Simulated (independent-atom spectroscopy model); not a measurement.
## CrI₂: calculated X-ray and electron spectroscopy data

Density 5.064 g/cm³ (from a cell in the Crystallography Open Database); formula mass 306 g/mol; mass fractions Cr 17.0 %, I 83.0 %.

**Electron mean free paths.** Calculated: TPP-2M for λ, Dirac partial waves of free atoms for elastic scattering, and the effective attenuation length L = λ(1 − 0.738 ω), ω being the single-scattering albedo. The TPP-2M gap parameter is set to 0, which shortens the paths if the solid is an insulator. Both formulas are extrapolated above 2 keV.

TPP-2M valence count per formula unit: 20; free-electron plasmon energy 16.6 eV.

```tsv
energy (eV)	inelastic λ (nm)	elastic (nm)	transport (nm)	albedo	attenuation length (nm)
101	0.526	0.760	1.31	0.286	0.415
200	0.723	0.725	1.79	0.288	0.569
300	0.923	0.798	2.24	0.292	0.724
312	0.947	0.810	2.31	0.291	0.744
700	1.66	1.14	4.64	0.264	1.34
1000	2.17	1.36	6.87	0.240	1.79
5000	7.91	3.28	57.9	0.120	7.20
10000	14.2	5.07	164	0.080	13.3
```

**Photoelectron survey.** Simulated without chemical shifts from Dirac-Slater cross sections, dipole angular factors and TPP-2M paths; analyser transmission is flat. The TPP-2M gap parameter is set to 0, which shortens the paths if the solid is an insulator. Listed are full shells bound by more than 14 eV, with kinetic energy above 150 eV and area above 1 % of the strongest (a doublet is listed only if both partners pass the cuts on binding and kinetic energy, and then whole if its stronger partner passes 1 %); Auger lines and the 2s levels of N, O and F are left out, and shallow levels are bands in real solids.

Conditions: photon energy 1486.7 eV, 90° between source and analyser.

| binding energy (eV) | assignment | relative intensity |
| --- | --- | --- |
| 42.2 | Cr 3p | 4.6 |
| 48.9 | I 4d5/2 | 18.8 |
| 50.6 | I 4d3/2 | 13.1 |
| 74.1 | Cr 3s | 2.6 |
| 123.0 | I 4p | 26.6 |
| 186.0 | I 4s | 7.7 |
| 574.1 | Cr 2p3/2 | 21.3 |
| 583.8 | Cr 2p1/2 | 10.9 |
| 619.3 | I 3d5/2 | 100.0 |
| 630.8 | I 3d3/2 | 68.4 |
| 696.0 | Cr 2s | 11.1 |
| 875.0 | I 3p3/2 | 45.2 |
| 931.0 | I 3p1/2 | 20.0 |
| 1072.0 | I 3s | 12.8 |

**Electron-excited X-ray lines.** Line intensities are computed for a thin foil, without absorption or detector efficiency. Only a fixed set of main lines is modelled (Kα, Kβ; from Sc Lℓ, Lη, Lα, Lβ1-4,6,15, Lγ1-3; from Gd Mα and Mβ, which are rough), and Siegbahn partners within 80 eV are merged at their weighted mean. Lines under 0.5 % are left out.

Conditions: 300 keV beam, spectrum up to 40 keV.

```
energy (keV)  assignment  relative intensity
       0.500       Cr Lℓ                 4.4
       0.510       Cr Lη                 1.3
       0.572    Cr Lα1,2                27.9
       0.581      Cr Lβ1                 8.7
       0.652    Cr Lβ3,4                 2.0
       3.485        I Lℓ                 3.8
       3.780        I Lη                 1.3
       3.936     I Lα1,2               100.0
       4.221       I Lβ1                45.1
       4.292     I Lβ3,4                18.6
       4.371       I Lβ6                0.81
       4.508    I Lβ2,15                14.0
       4.803       I Lγ1                 6.4
       5.065     I Lγ2,3                 4.0
       5.412    Cr Kα1,2                57.2
       5.947    Cr Kβ1,3                 7.4
      28.317       I Kα2                10.3
      28.612       I Kα1                19.1
      32.276     I Kβ1,3                 5.5
      33.047       I Kβ2                 1.1
```

**X-ray fluorescence.** Calculated with the Sherman equation for a thick sample under monochromatic light: primary fluorescence only, ideal detector. Only a fixed set of main lines is modelled (Kα, Kβ; from Sc Lℓ, Lη, Lα, Lβ1-4,6,15, Lγ1-3; from Gd Mα and Mβ, which are rough), and Siegbahn partners within 80 eV are merged at their weighted mean. Lines under 1 keV or 0.3 % are left out.

Conditions: 59.54 keV photons, incidence 90°, take-off 30° from the surface.

```tsv
energy (keV)	assignment	relative intensity	depth (μm)
3.936	I Lα1,2	0.35	2.8
28.317	I Kα2	52.8	77
28.612	I Kα1	100.0	78
32.276	I Kβ1,3	36.2	98
33.047	I Kβ2	7.6	100
```

The depth is the 1/e sampling depth of each line in this geometry.
